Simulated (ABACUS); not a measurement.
# CaH2O2 (Portlandite) (P-3m1) in ABACUS: reference runs

How does CaH2O2 (Portlandite) come out in PBE? The cell is run as given and disturbed.

Program: ABACUS 3.10.1. These are calculated values, not measurements. Logs are shortened: lines on timing, memory, paths and dates and some standing lists are left out, and cuts for length are marked.

### Step 1. Starting point

The structure is trigonal, space group P-3m1 (No. 164). The conventional cell has a = 3.589 Å, b = 3.589 Å, c = 4.911 Å, α = 90.00°, β = 90.00°, γ = 120.00°. Ca (site symmetry -3m) is surrounded by 6 O at 2.37 Å. O (site symmetry 3m) is surrounded by 1 H at 0.95 Å. H (site symmetry 3m) has 1 O at 0.95 Å as nearest neighbours.

### Step 2. Single point, PBE

INPUT reads:

```
INPUT_PARAMETERS
suffix              CaH2O2
calculation         scf
basis_type          pw
pseudo_dir          ./
symmetry            1
dft_functional      pbe
ecutwfc             84
pseudo_rcut         10
nspin               1
nbands              16
ks_solver           dav
smearing_method     fd
smearing_sigma      0.00367493
scf_thr             1e-08
scf_nmax            100
mixing_type         broyden
mixing_beta         0.7
cal_force           1
cal_stress          1
kpar                4
```

STRU reads:

```
ATOMIC_SPECIES
Ca 40.0780 Ca.upf
O 15.9990 O.upf
H 1.0080 H.upf

LATTICE_CONSTANT
1.8897261246

LATTICE_VECTORS
3.5890000000 0.0000000000 0.0000000000
-1.7945000000 3.1081651742 0.0000000000
0.0000000000 0.0000000000 4.9110000000

ATOMIC_POSITIONS
Direct

Ca
0.0
1
0.0000000000 0.0000000000 0.0000000000 1 1 1

O
0.0
2
0.6666666667 0.3333333333 0.2341000000 1 1 1
0.3333333333 0.6666666667 0.7659000000 1 1 1

H
0.0
2
0.6666666667 0.3333333333 0.4285000000 1 1 1
0.3333333333 0.6666666667 0.5715000000 1 1 1
```

KPT reads:

```
K_POINTS
0
Gamma
9 9 6 0 0 0
```

Potentials or basis: PseudoDojo NC SR 0.4.1 PBE standard, plane waves.

Started as:

```sh
> OMP_NUM_THREADS=1 mpirun -np 4 abacus > log
```

running log:

```text
ABACUS v3.10.1

               Atomic-orbital Based Ab-initio Computation at UStc

 ------------------------------------------------------------------------------------

 READING GENERAL INFORMATION
                           global_out_dir = OUT.CaH2O2/
                           global_in_card = INPUT
                               pseudo_dir = ./
                              orbital_dir =
                                    DSIZE = 4
                                    GSIZE = 1

 READING UNITCELL INFORMATION
                                    ntype = 3
                  lattice constant (Bohr) = 1.88973
              lattice constant (Angstrom) = 1

 READING ATOM TYPE 1
                               atom label = Ca
                      L=0, number of zeta = 1
                      L=1, number of zeta = 1
                      L=2, number of zeta = 1
             number of atom for this type = 1

 READING ATOM TYPE 2
                               atom label = O
                      L=0, number of zeta = 1
                      L=1, number of zeta = 1
                      L=2, number of zeta = 1
             number of atom for this type = 2

 READING ATOM TYPE 3
                               atom label = H
                      L=0, number of zeta = 1
                      L=1, number of zeta = 1
                      L=2, number of zeta = 1
             number of atom for this type = 2

                        TOTAL ATOM NUMBER = 5
DIRECT COORDINATES
    atom                   x                   y                   z     mag                  vx                  vy                  vz
taud_Ca1            0.0000000000        0.0000000000        0.0000000000  0.0000        0.0000000000        0.0000000000        0.0000000000
taud_O1            0.6666666667        0.3333333333        0.2341000000  0.0000        0.0000000000        0.0000000000        0.0000000000
taud_O2            0.3333333333        0.6666666667        0.7659000000  0.0000        0.0000000000        0.0000000000        0.0000000000
taud_H1            0.6666666667        0.3333333333        0.4285000000  0.0000        0.0000000000        0.0000000000        0.0000000000
taud_H2            0.3333333333        0.6666666667        0.5715000000  0.0000        0.0000000000        0.0000000000        0.0000000000

                          Volume (Bohr^3) = 369.695
                             Volume (A^3) = 54.7831

 Lattice vectors: (Cartesian coordinate: in unit of a_0)
               +3.589                  +0                  +0
              -1.7945            +3.10817                  +0
                   +0                  +0              +4.911
 Reciprocal vectors: (Cartesian coordinate: in unit of 2 pi/a_0)
            +0.278629           +0.160867                  -0
                   -0           +0.321733                  -0
                   +0                  -0           +0.203625
 The esolver type has been set to : ksdft_pw

                PAO radial cut off (Bohr) = 10

 Read in pseudopotential file is Ca.upf
                     pseudopotential type = NC
          exchange-correlation functional = PBE
                 nonlocal core correction = 1
                        valence electrons = 10
                                     lmax = 2
                           number of zeta = 3
                     number of projectors = 6
                           L of projector = 0
                           L of projector = 0
                           L of projector = 1
                           L of projector = 1
                           L of projector = 2
                           L of projector = 2
                PAO radial cut off (Bohr) = 10

 Read in pseudopotential file is O.upf
                     pseudopotential type = NC
          exchange-correlation functional = PBE
                 nonlocal core correction = 1
                        valence electrons = 6
                                     lmax = 2
                           number of zeta = 2
                     number of projectors = 5
                           L of projector = 0
                           L of projector = 0
                           L of projector = 1
                           L of projector = 1
                           L of projector = 2
                PAO radial cut off (Bohr) = 10

 Read in pseudopotential file is H.upf
                     pseudopotential type = NC
          exchange-correlation functional = PBE
                 nonlocal core correction = 0
                        valence electrons = 1
                                     lmax = 1
                           number of zeta = 1
                     number of projectors = 3
                           L of projector = 0
                           L of projector = 0
                           L of projector = 1
     initial pseudo atomic orbital number = 15

 SETUP THE ELECTRONS NUMBER
            electron number of element Ca = 10
      total electron number of element Ca = 10
[... 92 lines left out ...]
                                   nkstot = 486
                       right hand lattice = 1
(for reciprocal lattice: )
                             BRAVAIS TYPE = 4
                     BRAVAIS LATTICE NAME = 04. Hexagonal cell
                                    ibrav = 4
                       right hand lattice = 1
(for k-lattice: )
                             BRAVAIS TYPE = 4
                     BRAVAIS LATTICE NAME = 04. Hexagonal cell
                                    ibrav = 4
                       right hand lattice = 1
                        ROTATION MATRICES = 24
                               nkstot_ibz = 62
K-POINTS REDUCTION ACCORDING TO SYMMETRY
     IBZ    DIRECT_X    DIRECT_Y    DIRECT_Z  WEIGHT  ibz2bz
       1  0.00000000  0.00000000  0.00000000  0.0021       0
       2 -0.11111111  0.11111111  0.00000000  0.0123       1
       3 -0.22222222  0.22222222  0.00000000  0.0123       2
       4 -0.33333333  0.33333333  0.00000000  0.0123       3
       5 -0.44444444  0.44444444  0.00000000  0.0123       4
       6 -0.11111111  0.22222222  0.00000000  0.0123      10
[... 22 lines left out ...]
      29  0.44444444  0.33333333  0.16666667  0.0247     102
      30  0.33333333  0.44444444  0.16666667  0.0247     103
[... 32 further k points ...]

                               nkstot now = 62
[... K-POINTS DIRECT COORDINATES: 62 rows ...]

           k-point number in this process = 16
       minimum distributed K point number = 15
[... stars of the k points ...]

[... K-POINTS CARTESIAN COORDINATES: 16 rows ...]

[... K-POINTS DIRECT COORDINATES: 16 rows ...]

 SETUP PLANE WAVES FOR WAVE FUNCTIONS
     energy cutoff for wavefunc (unit:Ry) = 84
              fft grid for wave functions = [ 40, 40, 60 ]
                    number of plane waves = 6209
                         number of sticks = 313

 PARALLEL PW FOR WAVE FUNCTIONS
     PROC   COLUMNS(POT)             PW
        1            313           6209
 --------------- sum -------------------
        1            313           6209

 SETUP NONLOCAL PSEUDOPOTENTIALS IN PLANE WAVE BASIS
 Ca non-local projectors:
 projector 1 L=0
 projector 2 L=0
 projector 3 L=1
 projector 4 L=1
 projector 5 L=2
 projector 6 L=2
 O non-local projectors:
 projector 1 L=0
 projector 2 L=0
 projector 3 L=1
 projector 4 L=1
 projector 5 L=2
 H non-local projectors:
 projector 1 L=0
 projector 2 L=0
 projector 3 L=1
      TOTAL NUMBER OF NONLOCAL PROJECTORS = 54

 Init Non-Local PseudoPotential table :
 Init Non-Local-Pseudopotential done.

                                     npwx = 4826

 Make real space PAO into reciprocal space.
       max mesh points in Pseudopotential = 1001
     dq(describe PAO in reciprocal space) = 0.01
                                    max q = 1104

 number of pseudo atomic orbitals for Ca is 3
WARNING: norm of atomic wavefunction # 3 of atomic type Ca is 0.998766, renormalized

 number of pseudo atomic orbitals for O is 2

 number of pseudo atomic orbitals for H is 1
WARNING: norm of atomic wavefunction # 1 of atomic type H is 0.999995, renormalized

 -------------------------------------------
 SELF-CONSISTENT
 -------------------------------------------
                                 init_chg = atomic

 PW ALGORITHM --------------- ION=   1  ELEC=   1--------------------------------

 Density error is 1.02442882946
                          Error Threshold = 0.01
----------------------------------------------------------
     Energy           Rydberg                 eV
----------------------------------------------------------
 E_KohnSham     -145.8838975259      -1984.8522528009
 E_Harris       -138.8288314475      -1888.8631543679
 E_Fermi        0.2529650925         3.4417666530
----------------------------------------------------------
[... 87 lines left out ...]
 Density error is 1.96305612767e-10
                          Error Threshold = 1.61764011496e-10
----------------------------------------------------------
     Energy           Rydberg                 eV
----------------------------------------------------------
 E_KohnSham     -146.2839603194      -1990.2953863498
 E_KS(sigma->0) -146.2839603194      -1990.2953863498
 E_Harris       -146.2840379230      -1990.2964422006
 E_band         -15.1368209832       -205.9470149769
 E_one_elec     -63.8517920848       -868.7481998651
 E_Hartree      41.7303609566        567.7706886059
 E_xc           -33.0760434040       -450.0226575898
 E_Ewald        -91.0864857871       -1239.2952175007
 E_entropy(-TS) 0.0000000000         0.0000000000
 E_descf        0.0000000000         0.0000000000
 E_exx          0.0000000000         0.0000000000
 E_Fermi        0.3619008164         4.9239132143
----------------------------------------------------------

 charge density convergence is achieved
 final etot is -1990.2953863 eV
 EFERMI = 4.9239132143 eV

 STATE ENERGY(eV) AND OCCUPATIONS    NSPIN == 1
 1/16 kpoint (Cartesian) = 0.0000 0.0000 0.0000 (4767 pws)
       1       -34.2130     0.00411523
       2       -15.7317     0.00411523
       3       -15.1103     0.00411523
       4       -15.1103     0.00411523
       5       -14.4478     0.00411523
       6       -13.3115     0.00411523
[... 8 lines left out ...]
      15        10.8772    8.02338e-55
      16        10.8772    8.02338e-55
[... 76 lines left out ...]
       3       -15.5079      0.0246914
       4       -15.1426      0.0246914
       5       -14.0391      0.0246914
       6       -13.4651      0.0246914
[... 8 lines left out ...]
      15        10.3259    2.96054e-49
      16        11.2676    1.95850e-57

[... levels at 10 further k points ...]

------------------------------------------------------------------------------------------
 TOTAL-FORCE (eV/Angstrom)
------------------------------------------------------------------------------------------
                       Ca1         0.0000000000         0.0000000000         0.0000000000
                        O1         0.0000000000         0.0000000000        -0.5817242091
                        O2         0.0000000000         0.0000000000         0.5817242091
                        H1         0.0000000000         0.0000000000         0.5963020296
                        H2         0.0000000000         0.0000000000        -0.5963020296
------------------------------------------------------------------------------------------

----------------------------------------------------------------
 TOTAL-STRESS (KBAR)
----------------------------------------------------------------
        11.7814297857         0.0000000000        -0.0000000000
        -0.0000000000        11.7814297855        -0.0000000000
         0.0000000000         0.0000000000        40.4418655912
----------------------------------------------------------------
 TOTAL-PRESSURE: 21.334908 KBAR

 --------------------------------------------
 !FINAL_ETOT_IS -1990.2953863497673410 eV
 --------------------------------------------
```

Run time: 31 s. Hardware: 4 MPI ranks of Intel Xeon Platinum 8488C (Sapphire Rapids), shared host; peak memory 0.48 GiB.

Results:

| Item | Value |
| --- | --- |
| Free energy | -1990.2954 eV |
| Pressure | 2.1 GPa |
| Largest force | 0.596 eV/Å |
| Band gap on the k mesh | 4.28 eV, direct |

Forces in eV/Å, atoms in the order of the input:
```
Ca   0.000  0.000  0.000
O    0.000  0.000 -0.582
O    0.000  0.000  0.582
H    0.000  0.000  0.596
H    0.000  0.000 -0.596
```

Levels at points of the mesh, in eV from the valence-band top:
```csv
k point,band 10,band 11,band 12,band 13
"(0.00, 0.00, 0.00)",-1.10,0.00,0.00,4.28
"(0.00, 0.00, 0.50)",-0.95,-0.19,-0.19,5.76
```

Caveat: an odd mesh through Γ misses points on the zone boundary, where band edges often lie.

### Step 3. Single point, PBE (atoms moved at random, drawn with an rms of 0.05 Å)

INPUT is that of step 2.

STRU reads:

```
ATOMIC_SPECIES
Ca 40.0780 Ca.upf
O 15.9990 O.upf
H 1.0080 H.upf

LATTICE_CONSTANT
1.8897261246

LATTICE_VECTORS
3.5890000000 0.0000000000 0.0000000000
-1.7945000000 3.1081651742 0.0000000000
0.0000000000 0.0000000000 4.9110000000

ATOMIC_POSITIONS
Direct

Ca
0.0
1
-0.0076040000 -0.0188220000 -0.0125680000 1 1 1

O
0.0
2
0.6618140000 0.3181170000 0.2375710000 1 1 1
0.3323990000 0.6553250000 0.7699090000 1 1 1

H
0.0
2
0.6575450000 0.3266260000 0.4222850000 1 1 1
0.3257550000 0.6626840000 0.5679300000 1 1 1
```

KPT is that of step 2.

Potentials or basis: PseudoDojo NC SR 0.4.1 PBE standard, plane waves.

Started as:

```sh
> OMP_NUM_THREADS=1 mpirun -np 4 abacus > log
```

Wall time 87 s (4 MPI ranks of Intel Xeon Platinum 8488C (Sapphire Rapids), shared host); peak memory 0.72 GiB.

Results (log left out):

```
Free energy            : -1990.1724 eV
Pressure               : 3.1 GPa
Largest force          : 3.598 eV/Å
Band gap on the k mesh : 4.24 eV, direct
```

Forces on the atoms (eV/Å):
```
Ca   0.024  0.114  0.542
O    0.111 -0.111 -3.594
O   -0.090 -0.045 -1.359
H   -0.104  0.087  3.367
H    0.059 -0.045  1.044
```

Stress tensor (GPa, compression positive):
```
 1.57  0.08 -0.33
 0.08  1.23  0.57
-0.33  0.57  6.54
```

Levels at points of the mesh, in eV from the valence-band top:
| k point | band 9 | band 10 | band 11 | band 12 | band 13 |
| --- | --- | --- | --- | --- | --- |
| (0.00, 0.00, 0.00) | -1.16 | -1.16 | 0.00 | 0.00 | 4.24 |
| (0.00, 0.00, 0.50) | -1.03 | -1.02 | -0.18 | -0.17 | 5.70 |

Caveat: an odd mesh through Γ misses points on the zone boundary, where band edges often lie.
